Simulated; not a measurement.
**ScRu: what symmetry allows forces and stress to be**

```xyz
2
Lattice="3.1154 0.0000 0.0000 0.0000 3.1634 0.0000 0.0000 0.0000 3.1154" Properties=species:S:1:pos:R:3 pbc="T T T"
Sc    1.5577    1.5521    1.5577
Ru    0.0000    0.0296    0.0000
```

Method: DFT PBE, scalar-relativistic, plane waves, PAW.

Plane waves to 420 eV, a k mesh through Γ of 12×12×12 on the computed 2-atom cell and Gaussian smearing (0.10 eV); no spin polarisation.

This distorted cell has space group P4mm, with 8 operations.

Question: Without a calculation: in which directions can each atom feel a force?

Answer: A force must be left unchanged by every operation that keeps its atom in place, so it lies in the space that those operations leave fixed. Atoms that the group maps onto each other feel forces of one size.
```
atom site symmetry operations at the site equivalent to atom allowed force (Cartesian)
 Sc1            4mm                       8                   1   along (0.00, 1.00, 0.00)
 Ru2            4mm                       8                   2   along (0.00, 1.00, 0.00)
```

That leaves 2 independent force components of 6, tied by 1 condition that the forces sum to zero, so 1 remains. A relaxation in this cell that keeps the symmetry moves the atoms in these directions alone.

Question: And the stress tensor?

Answer: It must be invariant under the point group, which leaves 2 independent components: yz, xz, xy vanish; xx = zz.

Question: Do the computed values obey this?

Answer: Yes. Forces (eV/Å):
```
Sc1  0.000  0.389  0.000
Ru2  0.000 -0.389  0.000
```

Stress (GPa, compression positive, xx yy zz yz xz xy): 13.49 10.84 13.49 0.00 0.00 0.00. The program imposes the same operations on density, forces and stress, so this confirms the analysis and is no independent test of the calculation.

Cost: the PBE single point behind this (2 atoms in its input) needed 14 s on one thread (processor not recorded). The command was `dft run input.yaml --threads 1 --pin off --max-ram 1331MiB --backend cpu --events-out ev --progress --plain --runs-dir out`. The program was a development build.
